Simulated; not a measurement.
# Li2O (Fm-3m): further runs, part 2 of 2

Earlier steps stand in the parts before.

## (5) Relaxation of cell and atoms, revPBE+D4

Contents of input.yaml:

```yaml
crystal:
  lattice:
    - [0.0, 2.3268543819, 2.3268543819]
    - [2.3268543819, 0.0, 2.3268543819]
    - [2.3268543819, 2.3268543819, 0.0]
  atoms:
    - { symbol: O, position: [0.0, 0.0, 0.0] }
    - { symbol: Li, position: [0.25, 0.25, 0.25] }
    - { symbol: Li, position: [0.75, 0.75, 0.75] }
hamiltonian:
  xc: revpbe
  pseudopotentials: { kind: paw }
  dispersion: d4
kpoints:
  mp_grid: { grid: [10, 10, 10] }
scf:
  occupations: { method: fermi_dirac, width: 0.05 }
output:
  forces: true
  stress: true
relax:
  f_tol: 0.01
  max_steps: 40
  cell: { stress_tol: 0.05 }
```

Potentials or basis: built-in PAW.

Command:

```console
$ dft run input.yaml --threads 2 --pin off --max-ram 5632MiB --backend cpu --events-out ev --progress --plain --runs-dir out
```

Output:

```text
Warning: RAYON_NUM_THREADS=2 ignored (pool sized by the plan → 2); use --threads N
Engine: dft, x86_64-unknown-linux-gnu
Pseudopotentials: kind: paw
Pseudopotential: O, paw, valence charge 6, recommended cutoff 420 eV (normal), O.paw
Pseudopotential: Li, paw, valence charge 3, recommended cutoff 420 eV (normal), Li.paw
Functional definition: revPBE
  parameter kappa = 1.245
  parameter beta = 0.06672455060314922
  exchange = pbe_x(kappa = kappa, mu = beta*pi^2/3)
  correlation = pbe_c(beta = beta)
Crystal: 3 atoms, lattice volume = 25.196 Å³
Basis set: ecut = 420 eV, 531 PW (Γ), exchange–correlation on 48×48×48 points (8 copies of the dense FFT grid, shifted against one another)
Bands: 10, of which v1, the nominal top of the filled ones, is band 6 counted from 1 (5 counted from 0)
Symmetry: 48 space group operations
Space group: Fm-3m (ITA 225), of the structure as read, at distance tolerance 2.9e-5 Å
k-points: 47 of 1000
Non-local potential: O, projectors of the file, l = 0: 2, l = 1: 2, l = 2: 1
Non-local potential: Li, projectors of the file, l = 0: 3, l = 1: 2, l = 2: 1
PAW form: soft (Blöchl's): semilocal exchange-correlation on the pseudo side does not see the compensation charge
PAW frozen core: O, regenerated for the run's functional, and the local potential with it (the file was generated under x = pbe(κ = 0.804, μ = 0.2195149727645171), c = pbe(β = 0.06672455060314922))
PAW one-centre angular grid: O, 110 points (default); XC on 64 Gauss nodes
PAW one-centre angular grid: Li, 110 points (default); XC on 64 Gauss nodes
Initial density: superposition of atomic densities (neutral atoms: chi_scale 0, normalization atom), corrected by the library's trained network
Initial wavefunctions: pseudopotential atomic-orbital guess
Functional: x = revpbe(κ = 1.245, μ = 0.2195149727645171), c = pbe(β = 0.06672455060314922)
SCF iter   1: F=—  HF=-982.565542 eV  |F-HF|=—  |Δ(HF+E_count)|=         —  Δρ=3.75e-3  dr2=3.75e-3  ethr=1.77e-3  ⟨swp⟩=5.1  Hψ=2635  notcnv=0
preconditioner: auto → none  [insulator: Δε(μ)=5.109 eV  Ē_g=15.892 eV  σ=0.050 eV  W_gap=1.00  n_scr=8 (ndim 8)  ℏωp=20.9 eV  f_vac=0.000  D(μ)=0.00/eV (n_scr^D=0)  ε∞_Penn≈2.7]
SCF iter   2: F=—  HF=-982.564467 eV  |F-HF|=—  |Δ(HF+E_count)|=   1.07e-3  Δρ=1.27e-3  dr2=3.48e-4  ethr=3.12e-5  ⟨swp⟩=1.0  Hψ=846  notcnv=0
SCF iter   3: F=—  HF=-982.564361 eV  |F-HF|=—  |Δ(HF+E_count)|=   1.06e-4  Δρ=2.75e-4  dr2=2.36e-5  ethr=2.90e-6  ⟨swp⟩=2.3  Hψ=765  notcnv=0
[... 66 lines left out ...]
SCF iter   3: F=—  HF=-982.569296 eV  |F-HF|=—  |Δ(HF+E_count)|=  1.54e-10  Δρ=3.56e-6  dr2=1.88e-9  ethr=4.71e-11  ⟨swp⟩=1.0  Hψ=470  notcnv=0
SCF iter   4: F=—  HF=-982.569296 eV  |F-HF|=—  |Δ(HF+E_count)|=  3.17e-10  Δρ=1.77e-6  dr2=4.36e-10  ethr=1.57e-11  ⟨swp⟩=1.0  Hψ=473  notcnv=0
SCF iter   5: F=—  HF=-982.569296 eV  |F-HF|=—  |Δ(HF+E_count)|=  9.97e-11  Δρ=1.47e-6  dr2=2.99e-10  ethr=3.64e-12  ⟨swp⟩=1.0  Hψ=470  notcnv=0
SCF iter   6: F=—  HF=-982.569296 eV  |F-HF|=—  |Δ(HF+E_count)|=  1.76e-10  Δρ=5.62e-7  dr2=4.46e-11  ethr=2.49e-12  ⟨swp⟩=2.0  Hψ=653  notcnv=0
SCF iter   7: F=-982.569296 eV  HF=-982.569296 eV  |F-HF|=2.73e-12  |Δ(HF+E_count)|=  2.42e-11  Δρ=2.46e-7  dr2=8.48e-12  ethr=1.00e-12  ⟨swp⟩=4.0  Hψ=1500  notcnv=0
SCF 6 converged in 7 iterations: F = -982.569296 eV  dr2 = 8.48e-12
relax step   6: F+E_penalty+E_count = -982.56929576 eV  Δ(F+E_penalty+E_count) = +4.434e-12 eV  max|allowed force component| = 1.388e-16 eV/Å  Δτ_max = 0.0000 Å  P = -0.001 GPa  Ω = 24.481 Å³  stress off target by 1.25e-3 GPa  SCF on the basis re-selected at this cell (its energy is not comparable with the rows above)  (7 SCF iters)
basis re-selected at this cell: Δ(F+E_penalty+E_count) = +4.434e-12 eV, ΔP = -0.002 GPa vs the last step (what re-selecting the basis moved, of the pressure what is left beyond the Pulay correction that the steps carried, after the strain that the cell walked since its last selection, with what the two solves' SCF thresholds leave and, on support functions, any second-order correction that the steps lacked; it is no measure of the basis error at this ecutwfc). This SCF's stress stands 1.25e-3 GPa from its target on what of the cell is left free (relax.cell.stress_tol is 5.00e-2 GPa) and its largest allowed force component is 1.39e-16 eV/Å (relax.f_tol is 1.00e-2 eV/Å): within both
SCF converged after 7 iterations
Free energy (F): -982.569296 eV
Harris-Foulkes:  -982.569296 eV  (|F-HF|=2.73e-12)
Internal energy: -982.569296 eV  (E = F + TS)
E sigma→0 (E₀):  -982.569296 eV
Fermi energy:    5.716624 eV
--- Per-component energies (eV) ---
  E_band       = -172.297471
  E_kinetic    = 223.315575
  E_local      = -566.845144  (includes V_loc(G=0)·N_el)
  E_nonlocal   = -18.810738
  E_hartree    = 187.921779
  E_xc         = -98.068049
  E_vxc        = -125.166857  (∫ρ·V_xc dr)
  E_paw        = -202.047175  (= ΣΔE_a)
  E_vpaw       = -60.636411  (= ΣTr[D̂ρ^β])
  E_aug_tail   = 0.002603  (compensation charges beyond the density's cutoff)
  E_ewald      = -507.563933
  E_disp       = -0.458740  (pairwise vdW)
  E_core_change = -0.015474  (= ΣΔE_core)
  E_smearing   = -0.000000  (= −TS)
  E_closure    = 0.000000  (closes the sum)
  Σ components = -982.569296   (vs F -982.569296, Δ=0.00e0)
--- Forces (eV/Å), atoms counted from 1 ---
  atom   1  O     -0.00000000     0.00000000     0.00000000
  atom   2  Li     0.00000000     0.00000000     0.00000000
  atom   3  Li    -0.00000000    -0.00000000    -0.00000000
  max |Σ_I F_I| component: 4.63e-17 eV/Å
--- Stress (GPa, compression-positive) ---
       -0.001246      -0.000000      -0.000000
        0.000000      -0.001246      -0.000000
       -0.000000       0.000000      -0.001246
  P = ⅓ Tr σ = -0.0012 GPa (-0.012 kbar)
--- Relaxed structure (4 steps of the walk, 4 accepted, 2 SCFs on fresh bases) ---
  F+E_penalty+E_count = -982.56929576 eV   max|allowed force component| = 1.388e-16 eV/Å   (the final SCF, on the basis selected at the relaxed cell)
  cell:  # Å, volume = 24.4811 Å³
    - [1.7324264911845008e-33, 2.304625696969343, 2.304625696969343]
    - [2.304625696969343, 1.7961186415956954e-33, 2.304625696969343]
    - [2.304625696969343, 2.304625696969343, 2.4457785757898835e-33]
  atoms:
    - { symbol: O, position: [7.037578327735151e-35, -6.117915207826934e-35, -1.1240726180440678e-34] }
    - { symbol: Li, position: [0.25, 0.25, 0.25] }
    - { symbol: Li, position: [0.75, 0.75, 0.75] }
```

Run time: 2.2 s. Hardware: 2 threads of AMD EPYC 9R45 (Zen 5), shared host; peak memory 0.34 GiB.

What came out:

```yaml
Free_energy: -982.5693 eV
Relaxed_volume: 8.16 Å³/atom
Relaxed_cell: a = 3.259 Å, b = 3.259 Å, c = 3.259 Å, α = 60.00°, β = 60.00°, γ = 60.00°
Space_group_after_relaxing_to_0.05_Å: Fm-3m (No. 225)
Energy_gained_by_relaxing: 1.6 meV/atom
Ionic_steps: 6
Pressure_after_relaxing: 0.0 GPa
Band_gap_on_the_k_mesh: 5.11 eV
```

Step by step:
```csv
step,energy change (eV),largest force (eV/Å),volume (Å³)
1,0.0000,0.0000,25.20
2,-0.0031,0.0000,24.97
3,-0.0064,0.0000,24.50
4,-0.0049,0.0000,24.50
5,-0.0049,0.0000,24.48
6,-0.0049,0.0000,24.48
```

Final structure:
```yaml
crystal:
  lattice:
    - [0.00000, 2.30463, 2.30463]
    - [2.30463, 0.00000, 2.30463]
    - [2.30463, 2.30463, 0.00000]
  atoms:
    - { symbol: O, position: [0.00000, 0.00000, 0.00000] }
    - { symbol: Li, position: [0.25000, 0.25000, 0.25000] }
    - { symbol: Li, position: [0.75000, 0.75000, 0.75000] }
```

Caveat: the plane-wave basis is chosen anew once the cell has moved, so the energies of steps on either side of that aren't comparable; the pressure holds a Pulay correction of +0.4 GPa for the finite cutoff; the PAW data sets come from PBE, with cores solved anew for the run's functional, which leaves a small shift of forces and pressure. As with any semilocal functional, this revPBE gap is likely too small.

## (6) Overview

| level | gap on the mesh (eV) | pressure (GPa) | relaxed volume (Å³/atom) |
| --- | --- | --- | --- |
| RPBE+D3(BJ) | 5.59 | 0.0 | 6.41 |
| RPBE+D4 | 5.13 | 0.0 | 8.22 |
| revPBE+D3(BJ) | 5.28 | 0.0 | 7.49 |
| revPBE+D4 | 5.11 | 0.0 | 8.16 |

Alike in all rows: task relaxation of cell and atoms; potentials or basis built-in PAW; no spin polarisation; cell relaxed; k mesh 10 × 10 × 10; cutoff (eV) 420; smearing fermi-dirac 0.05 eV.

Caveats: the plane-wave basis is chosen anew once the cell has moved, so the energies of steps on either side of that aren't comparable; the PAW data sets come from PBE, with cores solved anew for the run's functional, which leaves a small shift of forces and pressure; the volume moved by over 15 % (some runs).

Absolute energies hang on the potentials; compare differences alone.
